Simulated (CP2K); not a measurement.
Crystal: AlAs.

```xyz
2
Lattice="3.7455 0.0000 0.0000 1.8727 3.2437 0.0000 1.8727 1.0812 3.0582" Properties=species:S:1:pos:R:3 pbc="T T T"
As    0.0000    0.0000    0.0000
Al    3.7455    2.1625    1.5291
```

Measurements of this composition are mostly on another form, of space group No. 216.

Base run:

| Property | Result |
| --- | --- |
| Program | CP2K 2026.2 |
| Functional | PBEsol |
| Dispersion | D3 |
| Potentials or basis | POTENTIAL_UZH As GTH-PBE-q5, Al GTH-PBE-q3; TZVP-MOLOPT-PBE-GTH basis |
| Density cutoff | 6123 eV |
| k mesh | 9 × 9 × 9 |
| Occupations | fermi-dirac, width 0.05 eV |
| Spin | no spin polarisation |

Its results: band gap on the k mesh none (metal or under the smearing width); pressure -1.6 GPa.

Task: After a change of settings the same cell gave: band gap on the k mesh none (metal or under the smearing width); pressure -3.3 GPa. Which change was it?
A. dispersion from D3 to D3(BJ)
B. dispersion from D3 to D4
C. dispersion from D3 to none
D. dispersion from D3 to rVV10

Result: A.

Caveats: the potentials were made for another functional, which shifts forces and pressure; the basis of atomic orbitals isn't converged, which shifts pressures, moduli and gaps; pairwise dispersion overbinds metals, which lowers pressure and volume.

Cost: 6 timed runs behind this (inputs of 2 atoms) took 22 to 34 s of wall time each (median 22 s), on one thread of Arm Neoverse V2. For example: PBEsol+D3 single point, 22 s; PBEsol+D4 single point, 22 s; PBEsol+D3(BJ) single point, 22 s; PBEsol single point, 22 s. Each time covers all that its run computed. The hosts were shared with other jobs.
